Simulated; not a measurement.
# PtS2 (P-3m1): equation of state

Aim: energy against volume of PtS2 in PBE, for its equilibrium volume and stiffness.

Everything below comes from runs of the program. Logs are shortened: lines on timing, memory, paths and dates and some standing lists are left out, and cuts for length are marked.

### 1 The crystal as given

The structure is trigonal, space group P-3m1 (No. 164). The conventional cell has a = 3.543 Å, b = 3.543 Å, c = 5.039 Å, α = 90.00°, β = 90.00°, γ = 120.00°. Pt (site symmetry -3m) is surrounded by 6 S at 2.34 Å. Around S (site symmetry 3m) lie 3 Pt at 2.34 Å.

### 2 Single point, PBE, 17.17 Å³/atom (volume scaled by 0.94)

input.yaml reads:

```yaml
crystal:
  lattice:
    - [3.4708695004, 0.0, 0.0]
    - [-1.7354347502, 3.0058611606, 0.0]
    - [0.0, 0.0, 4.9359384846]
  atoms:
    - { symbol: Pt, position: [0.0, 0.0, 0.0] }
    - { symbol: S, position: [0.6666666667, 0.3333333333, 0.773] }
    - { symbol: S, position: [0.3333333333, 0.6666666667, 0.227] }
hamiltonian:
  xc: pbe
  pseudopotentials: { kind: paw }
kpoints:
  mp_grid: { grid: [9, 9, 5] }
scf:
  occupations: { method: fermi_dirac, width: 0.05 }
output:
  forces: true
  stress: true
  eigenvalues: true
  write_density: true
  write_potential: true
  elf: true
  volumetric_format: npy
```

Potentials or basis: built-in PAW.

Command:

```sh
> dft run input.yaml --threads 2 --pin off --max-ram 5120MiB --backend cpu --events-out ev --progress --plain --runs-dir out
```

The program printed:

```text
Warning: RAYON_NUM_THREADS=2 ignored (pool sized by the plan → 2); use --threads N
Engine: dft, aarch64-unknown-linux-gnu
Pseudopotentials: kind: paw
Pseudopotential: Pt, paw, valence charge 18, recommended cutoff 420 eV (normal), Pt.paw
Pseudopotential: S, paw, valence charge 6, recommended cutoff 420 eV (normal), S.paw
Functional definition: PBE
  parameter kappa = 0.804
  parameter beta = 0.06672455060314922
  exchange = pbe_x(kappa = kappa, mu = beta*pi^2/3)
  correlation = pbe_c(beta = beta)
Crystal: 3 atoms, lattice volume = 51.496 Å³
Basis set: ecut = 420 eV, 1007 PW (Γ), exchange–correlation on 48×48×72 points (8 copies of the dense FFT grid, shifted against one another)
Bands: 19, of which v1, the nominal top of the filled ones, is band 15 counted from 1 (14 counted from 0)
Symmetry: 12 space group operations
Space group: P-3m1 (ITA 164), of the structure as read, at distance tolerance 3.7e-5 Å
k-points: 50 of 405
Non-local potential: Pt, projectors of the file, l = 0: 3, l = 1: 2, l = 2: 2, l = 3: 1
Non-local potential: S, projectors of the file, l = 0: 2, l = 1: 2, l = 2: 2
PAW form: soft (Blöchl's): semilocal exchange-correlation on the pseudo side does not see the compensation charge
PAW one-centre angular grid: Pt, 590 points (default); XC on 64 Gauss nodes
PAW one-centre angular grid: S, 110 points (default); XC on 64 Gauss nodes
Initial density: superposition of atomic densities (neutral atoms: chi_scale 0, normalization atom), corrected by the library's trained network
Initial wavefunctions: pseudopotential atomic-orbital guess
Functional: x = pbe(κ = 0.804, μ = 0.2195149727645171), c = pbe(β = 0.06672455060314922)
SCF iter   1: F=—  HF=-14327.699544 eV  |F-HF|=—  |Δ(HF+E_count)|=         —  Δρ=3.86e-3  dr2=7.90e-3  ethr=1.77e-3  ⟨swp⟩=5.6  Hψ=4860  notcnv=0
preconditioner: auto → Resta (q_TF=auto, 2.493 Å⁻¹)  ε∞=6.4  [insulator: Δε(μ)=1.084 eV  Ē_g=10.417 eV  σ=0.050 eV  W_gap=1.00  n_scr=20 (ndim 8)  ℏωp=24.3 eV  f_vac=0.017  D(μ)=0.00/eV (n_scr^D=0)  ε∞_Penn≈6.4]
SCF iter   2: F=—  HF=-14327.698276 eV  |F-HF|=—  |Δ(HF+E_count)|=   1.27e-3  Δρ=2.03e-3  dr2=2.79e-3  ethr=2.63e-5  ⟨swp⟩=2.0  Hψ=1557  notcnv=0
SCF iter   3: F=—  HF=-14327.698182 eV  |F-HF|=—  |Δ(HF+E_count)|=   9.39e-5  Δρ=5.90e-4  dr2=2.02e-4  ethr=9.31e-6  ⟨swp⟩=2.0  Hψ=1504  notcnv=0
SCF iter   4: F=—  HF=-14327.698166 eV  |F-HF|=—  |Δ(HF+E_count)|=   1.60e-5  Δρ=2.36e-4  dr2=2.65e-5  ethr=6.74e-7  ⟨swp⟩=2.8  Hψ=1502  notcnv=0
SCF iter   5: F=—  HF=-14327.698165 eV  |F-HF|=—  |Δ(HF+E_count)|=   1.27e-6  Δρ=8.05e-5  dr2=5.44e-6  ethr=8.82e-8  ⟨swp⟩=2.0  Hψ=1420  notcnv=0
SCF iter   6: F=—  HF=-14327.698165 eV  |F-HF|=—  |Δ(HF+E_count)|=   1.56e-7  Δρ=3.16e-5  dr2=7.15e-7  ethr=1.81e-8  ⟨swp⟩=2.0  Hψ=1372  notcnv=0
SCF iter   7: F=-14327.698165 eV  HF=-14327.698165 eV  |F-HF|=1.58e-8  |Δ(HF+E_count)|=   2.07e-7  Δρ=4.50e-6  dr2=1.02e-8  ethr=3.33e-10  ⟨swp⟩=7.0  Hψ=6439  notcnv=0
SCF 1 converged in 7 iterations: F = -14327.698165 eV  dr2 = 1.02e-8
SCF converged after 7 iterations
Free energy (F): -14327.698165 eV
Harris-Foulkes:  -14327.698165 eV  (|F-HF|=1.58e-8)
Internal energy: -14327.698163 eV  (E = F + TS)
E sigma→0 (E₀):  -14327.698164 eV
Entropy (-TS):   -0.000002 eV (-0.001 meV/atom)
Fermi energy:    12.671628 eV
--- Per-component energies (eV) ---
  E_band       = -294.747037
  E_kinetic    = 861.056991
  E_local      = -3067.792512  (includes V_loc(G=0)·N_el)
  E_nonlocal   = 255.142632
  E_hartree    = 1219.218031
  E_xc         = -459.983557
  E_vxc        = -483.108928  (∫ρ·V_xc dr)
  E_paw        = -10654.491804  (= ΣΔE_a)
  E_vpaw       = -298.480339  (= ΣTr[D̂ρ^β])
  E_aug_tail   = 0.000195  (compensation charges beyond the density's cutoff)
  E_ewald      = -2480.848139
  E_smearing   = -0.000002  (= −TS)
  E_closure    = -0.000000  (closes the sum)
  Σ components = -14327.698165   (vs F -14327.698165, Δ=0.00e0)
--- Forces (eV/Å), atoms counted from 1 ---
  atom   1  Pt    -0.00000000    -0.00000000     0.00000000
  atom   2  S     -0.00000000    -0.00000000    -2.31715250
  atom   3  S      0.00000000     0.00000000     2.31715250
  max |Σ_I F_I| component: 6.94e-18 eV/Å
--- Stress (GPa, compression-positive) ---
       26.620528      -0.000000       0.000000
       -0.000000      26.620528       0.000000
        0.000000       0.000000      19.163324
  P = ⅓ Tr σ = 24.1348 GPa (241.348 kbar)
--- Band table (eV; the first three rows and the last of 50) ---
  k-point 0: bands = ["-87.6480", "-41.9457", "-41.9457", "-41.7614", "-4.0536", "-0.3816", "4.5073", "4.5073", "4.6743", "7.7622", "7.7622", "10.2248", "10.9233", "10.9233", "11.9465", "14.7750", "14.7750", "16.8322", "18.4240"]
  k-point 1: bands = ["-87.6480", "-41.9457", "-41.9457", "-41.7614", "-3.9627", "-0.6668", "4.5144", "4.5144", "5.1197", "7.7527", "7.7527", "10.0395", "10.8503", "10.8503", "11.6784", "14.9568", "14.9568", "16.9241", "19.0410"]
  k-point 2: bands = ["-87.6480", "-41.9457", "-41.9457", "-41.7614", "-3.7909", "-1.1079", "4.5260", "4.5260", "5.9131", "7.7379", "7.7379", "9.5356", "10.7380", "10.7380", "11.3598", "15.2724", "15.2724", "17.3455", "19.6796"]
  k-point 49: bands = ["-87.6473", "-41.9685", "-41.9685", "-41.7567", "-1.5002", "-1.5002", "5.0379", "5.0379", "5.1424", "7.4483", "7.4483", "8.1729", "8.4210", "10.1514", "10.1514", "14.3829", "14.3829", "19.4693", "20.1010"]
```

Run time: 1.6 s. Hardware: 2 threads of Arm Neoverse V2, shared host; peak memory 0.34 GiB.

Results:

* Free energy: -14327.6982 eV
* Pressure: 24.1 GPa
* Largest force: 2.317 eV/Å
* Band gap on the k mesh: 1.08 eV, indirect (least direct gap 1.13 eV)

Caveat: odd divisions of the mesh miss points on the zone boundary, where band edges often lie, so the gap on the mesh can be too wide; spin-orbit coupling is left out, which moves the levels of the heavy elements; forces of over 1 eV/Å show positions far from the minimum, so gaps and moduli don't describe the material at rest.

### 3 Single point, PBE, 17.53 Å³/atom (volume scaled by 0.96)

Changes to input.yaml since step 2:

```diff
@@ -2,5 +2,5 @@
   lattice:
-    - [3.4708695004, 0.0, 0.0]
-    - [-1.7354347502, 3.0058611606, 0.0]
-    - [0.0, 0.0, 4.9359384846]
+    - [3.4953130487, 0.0, 0.0]
+    - [-1.7476565244, 3.0270298944, 0.0]
+    - [0.0, 0.0, 4.9706997601]
   atoms:
```

Potentials or basis: built-in PAW.

Command:

```sh
> dft run input.yaml --threads 2 --pin off --max-ram 5120MiB --backend cpu --events-out ev --progress --plain --runs-dir out
```

It took 1.6 s on 2 threads of Arm Neoverse V2, shared host; peak memory 0.34 GiB.

Results (log left out):

- Free energy: -14327.8470 eV
- Pressure: 19.5 GPa
- Largest force: 1.934 eV/Å
- Band gap on the k mesh: 1.06 eV, indirect (least direct gap 1.11 eV)

Caveat: odd divisions of the mesh miss points on the zone boundary, where band edges often lie, so the gap on the mesh can be too wide; spin-orbit coupling is left out, which moves the levels of the heavy elements; forces of over 1 eV/Å show positions far from the minimum, so gaps and moduli don't describe the material at rest.

### 4 Single point, PBE, 17.90 Å³/atom (volume scaled by 0.98)

Changes to input.yaml since step 3:

```diff
@@ -2,5 +2,5 @@
   lattice:
-    - [3.4953130487, 0.0, 0.0]
-    - [-1.7476565244, 3.0270298944, 0.0]
-    - [0.0, 0.0, 4.9706997601]
+    - [3.5194194177, 0.0, 0.0]
+    - [-1.7597097089, 3.0479066223, 0.0]
+    - [0.0, 0.0, 5.0049815314]
   atoms:
```

Command:

```sh
> dft run input.yaml --threads 2 --pin off --max-ram 5120MiB --backend cpu --events-out ev --progress --plain --runs-dir out
```

Wall time 1.6 s (2 threads of Arm Neoverse V2, shared host); peak memory 0.34 GiB.

It converged, with:

```yaml
Free_energy: -14327.9659 eV
Pressure: 15.3 GPa
Largest_force: 1.581 eV/Å
Band_gap_on_the_k_mesh: 1.04 eV, indirect (least direct gap 1.09 eV)
```

Caveat: odd divisions of the mesh miss points on the zone boundary, where band edges often lie, so the gap on the mesh can be too wide; spin-orbit coupling is left out, which moves the levels of the heavy elements; forces of over 1 eV/Å show positions far from the minimum, so gaps and moduli don't describe the material at rest.

### 5 Single point, PBE, 18.26 Å³/atom

Changes to input.yaml since step 4:

```diff
@@ -2,5 +2,5 @@
   lattice:
-    - [3.5194194177, 0.0, 0.0]
-    - [-1.7597097089, 3.0479066223, 0.0]
-    - [0.0, 0.0, 5.0049815314]
+    - [3.5432, 0.0, 0.0]
+    - [-1.7716, 3.0685012107, 0.0]
+    - [0.0, 0.0, 5.0388]
   atoms:
@@ -20,5 +20 @@
   eigenvalues: true
-  write_density: true
-  write_potential: true
-  elf: true
-  volumetric_format: npy
```

Command:

```sh
> dft run input.yaml --threads 2 --pin off --max-ram 5120MiB --backend cpu --events-out ev --progress --plain --runs-dir out
```

Run time: 1.2 s. Hardware: 2 threads of Arm Neoverse V2, shared host; peak memory 0.33 GiB.

It converged, with:

* Free energy: -14328.0577 eV
* Pressure: 11.6 GPa
* Largest force: 1.257 eV/Å
* Band gap on the k mesh: 1.02 eV, indirect (least direct gap 1.07 eV)

Caveat: odd divisions of the mesh miss points on the zone boundary, where band edges often lie, so the gap on the mesh can be too wide; spin-orbit coupling is left out, which moves the levels of the heavy elements; forces of over 1 eV/Å show positions far from the minimum, so gaps and moduli don't describe the material at rest.

### 6 Single point, PBE, 18.63 Å³/atom (volume scaled by 1.02)

Changes to input.yaml since step 5:

```diff
@@ -2,5 +2,5 @@
   lattice:
-    - [3.5432, 0.0, 0.0]
-    - [-1.7716, 3.0685012107, 0.0]
-    - [0.0, 0.0, 5.0388]
+    - [3.5666655845, 0.0, 0.0]
+    - [-1.7833327923, 3.088823003, 0.0]
+    - [0.0, 0.0, 5.0721705089]
   atoms:
@@ -20 +20,5 @@
   eigenvalues: true
+  write_density: true
+  write_potential: true
+  elf: true
+  volumetric_format: npy
```

Potentials or basis: built-in PAW.

Command:

```sh
> dft run input.yaml --threads 2 --pin off --max-ram 5120MiB --backend cpu --events-out ev --progress --plain --runs-dir out
```

It took 1.6 s on 2 threads of Arm Neoverse V2, shared host; peak memory 0.34 GiB.

The run converged. Its results:

```yaml
Free_energy: -14328.1253 eV
Pressure: 8.2 GPa
Largest_force: 0.957 eV/Å
Band_gap_on_the_k_mesh: 1.00 eV, indirect (least direct gap 1.05 eV)
```

Caveat: odd divisions of the mesh miss points on the zone boundary, where band edges often lie, so the gap on the mesh can be too wide; spin-orbit coupling is left out, which moves the levels of the heavy elements.

### 7 Single point, PBE, 18.99 Å³/atom (volume scaled by 1.04)

Changes to input.yaml since step 6:

```diff
@@ -2,5 +2,5 @@
   lattice:
-    - [3.5666655845, 0.0, 0.0]
-    - [-1.7833327923, 3.088823003, 0.0]
-    - [0.0, 0.0, 5.0721705089]
+    - [3.5898263996, 0.0, 0.0]
+    - [-1.7949131998, 3.1088808573, 0.0]
+    - [0.0, 0.0, 5.105107604]
   atoms:
```

Command:

```sh
> dft run input.yaml --threads 2 --pin off --max-ram 5120MiB --backend cpu --events-out ev --progress --plain --runs-dir out
```

It took 1.6 s on 2 threads of Arm Neoverse V2, shared host; peak memory 0.34 GiB.

The run converged. Its results:

- Free energy: -14328.1712 eV
- Pressure: 5.2 GPa
- Largest force: 0.681 eV/Å
- Band gap on the k mesh: 0.97 eV, indirect (least direct gap 1.03 eV)

Caveat: odd divisions of the mesh miss points on the zone boundary, where band edges often lie, so the gap on the mesh can be too wide; spin-orbit coupling is left out, which moves the levels of the heavy elements.

### 8 Single point, PBE, 19.36 Å³/atom (volume scaled by 1.06)

Changes to input.yaml since step 7:

```diff
@@ -2,5 +2,5 @@
   lattice:
-    - [3.5898263996, 0.0, 0.0]
-    - [-1.7949131998, 3.1088808573, 0.0]
-    - [0.0, 0.0, 5.105107604]
+    - [3.6126921524, 0.0, 0.0]
+    - [-1.8063460762, 3.12868318, 0.0]
+    - [0.0, 0.0, 5.1376250896]
   atoms:
@@ -20,5 +20 @@
   eigenvalues: true
-  write_density: true
-  write_potential: true
-  elf: true
-  volumetric_format: npy
```

Command:

```sh
> dft run input.yaml --threads 2 --pin off --max-ram 5120MiB --backend cpu --events-out ev --progress --plain --runs-dir out
```

Wall time 1.3 s (2 threads of Arm Neoverse V2, shared host); peak memory 0.34 GiB.

Results (log left out):

```yaml
Free_energy: -14328.1976 eV
Pressure: 2.5 GPa
Largest_force: 0.426 eV/Å
Band_gap_on_the_k_mesh: 0.95 eV, indirect (least direct gap 1.01 eV)
```

Caveat: odd divisions of the mesh miss points on the zone boundary, where band edges often lie, so the gap on the mesh can be too wide; spin-orbit coupling is left out, which moves the levels of the heavy elements.

### 9 Equation of state, PBE

Potentials or basis: built-in PAW.

No new run: the results of the series are fitted here.

What came out:

```yaml
Equilibrium_volume: "19.74 Å³/atom (rough: see the caveat)"
Bulk_modulus_at_fixed_shape_and_positions: 124 GPa (rough)
```

Energy against volume, from the lowest point:
```csv
volume (Å³/atom),energy (meV/atom)
17.165,166.47
17.531,116.84
17.896,77.24
18.261,46.63
18.626,24.09
18.992,8.80
19.357,0.00
```

Caveat: the minimum lies near or beyond the end of the volumes run; the cell was scaled at fixed shape and fractional positions, which overstates the stiffness of a crystal with free parameters, most of all of layers and chains.
